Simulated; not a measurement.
# Ga₂Cu: checking dH/dP = V

These are results of DFT r2SCAN, scalar-relativistic, plane waves, PAW, not measurements. Settings: 500 eV cutoff, 16×16×8 k-mesh, Gaussian smearing of 0.10 eV, no spin polarisation.

Reference structure (relaxed):

```xyz
3
Lattice="2.8202 0.0000 0.0000 0.0000 2.8202 0.0000 0.0000 0.0000 5.7343" Properties=species:S:1:pos:R:3 pbc="T T T"
Ga    1.4101    1.4101    1.6217
Ga    1.4101    1.4101    4.1126
Cu    0.0000    0.0000    0.0000
```

Cell and atoms were relaxed at each target pressure within the start's symmetry (P4/mmm), at zero temperature; other phases can be more stable under pressure. H = E + PV with P the target; E is the free energy at the smearing used, whose derivative the pressure is, per atom and counted from zero pressure.

| P (GPa) | V (Å³/atom) | E − E0 (meV) | H − H0 (meV) |
| --- | --- | --- | --- |
| 0 | 15.203 | 0.0 | 0.0 |
| 3 | 14.747 | 4.1 | 280.2 |
| 8 | 14.135 | 24.7 | 730.5 |
| 15 | 13.474 | 71.6 | 1333.1 |
| 30 | 12.465 | 210.2 | 2544.3 |
| 60 | 11.184 | 559.9 | 4748.2 |

Thermodynamics gives dH/dP = V along a relaxed path. Integrate V over P by the trapezoid rule and compare with the computed enthalpies.

With 1 eV/Å³ = 160.22 GPa, each step adds the mean volume times ΔP / 160.22:
| P (GPa) | ∫V dP (meV) | H − H0 (meV) | difference (meV) |
| --- | --- | --- | --- |
| 3 | 280.4 | 280.2 | 0.2 |
| 8 | 731.1 | 730.5 | 0.6 |
| 15 | 1334.2 | 1333.1 | 1.1 |
| 30 | 2548.5 | 2544.3 | 4.2 |
| 60 | 4762.6 | 4748.2 | 14.4 |

V(P) curves upward, so the trapezoid rule runs high; integrating a smooth curve through the same points (P as a polynomial of degree 4 in ln V) puts that excess at about 14.2 meV at 60 GPa, against the 14.4 meV found.

At 60 GPa, how much of the enthalpy change is stored energy and how much is the PV term?

E rises by 560 meV/atom and PV is 60 × 11.184 / 160.22 = 4188 meV/atom, so PV makes 88 % of ΔH. So between rival structures at high pressure a small difference in volume can outweigh the difference in energy: 1 % of this volume is worth 41.9 meV/atom at this pressure.

What bulk modulus do the lowest pressures give, and how is the compression shared among the axes?

From the pressures that the runs reached, -2.99 GPa (15.745 Å³) and 3.00 GPa (14.747 Å³), B = −ΔP/Δln V = 5.99 / 0.0654 = 92 GPa, a mean over that range. The linear compressibilities −Δln(length)/ΔP are 4.14 along a, 4.14 along b, 2.66 along c (in TPa⁻¹). With fixed angles they add up to 1/B: 10.93 against 10.93. Softest: a and b, at 38 % of the volume change per axis.

Timing: 7 of the runs behind this (inputs of 3 atoms) took 1.8 to 2.4 min of wall time each (median 2.2 min), on one thread of Arm Neoverse V2 or Intel Xeon Platinum 8259CL (Skylake/Cascade Lake). Among them: r2SCAN cell relaxation, 2.2 min. Launch command: `dft run input.yaml --threads 1 --pin off --max-ram 2560MiB --backend cpu --events-out ev --progress --plain --runs-dir out`. The hosts were shared, and the program was a development build.
